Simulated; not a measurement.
# NbTe2: the effect of functional

NbTe2:

```
Te Nb
1.0
     3.69549    0.00000    0.00000
    -1.84775    3.20039    0.00000
     0.00000    0.00000    7.10029
Te Nb
2 1
Direct
  0.33333 0.66667 0.25437
  0.66667 0.33333 0.74563
  0.00000 0.00000 0.00000
```

Measurements of this composition are mostly on another form, of space group No. 12.

The cell isn't the ideal one: volume scaled by 0.98.

Alike in all runs:

- Program: an electronic-structure code
- Task: single point
- Potentials or basis: built-in PAW
- k mesh: 8 × 8 × 4
- Occupations: fermi-dirac, width 0.05 eV
- Spin: no spin polarisation

One run gave: pressure -3.7 GPa; largest force 0.08 eV/Å. Which functional did it use?
A. PBEsol
B. LDA
C. r2SCAN

B.

| functional | cutoff | pressure (GPa) | largest force (eV/Å) |
| --- | --- | --- | --- |
| LDA | 420 eV (not typed: the program's choice for these potentials) | -3.7 | 0.08 |
| PBEsol | 420 eV (not typed: the program's choice for these potentials) | -2.1 | 0.10 |
| r2SCAN | 500 eV (not typed: the program's choice for these potentials) | 1.0 | 0.16 |

Caveats: the PAW data sets come from PBE, with cores solved anew for the run's functional, which leaves a small shift of forces and pressure; this functional lacks dispersion, which binds the layers, so the pressure and a relaxed spacing across them are unreliable (some runs).

Wall time of the runs with 3 atoms in the input: PBEsol single point, 3.4 s; LDA single point, 4 s; r2SCAN single point, 8.5 s. They ran on one thread of Intel Xeon at 2.3 GHz. Launch command: `dft run input.yaml --threads 1 --pin off --max-ram 3584MiB --backend cpu --events-out ev --progress --plain --runs-dir out`. This isn't a like-for-like benchmark. The hosts were shared, and the program was a development build.
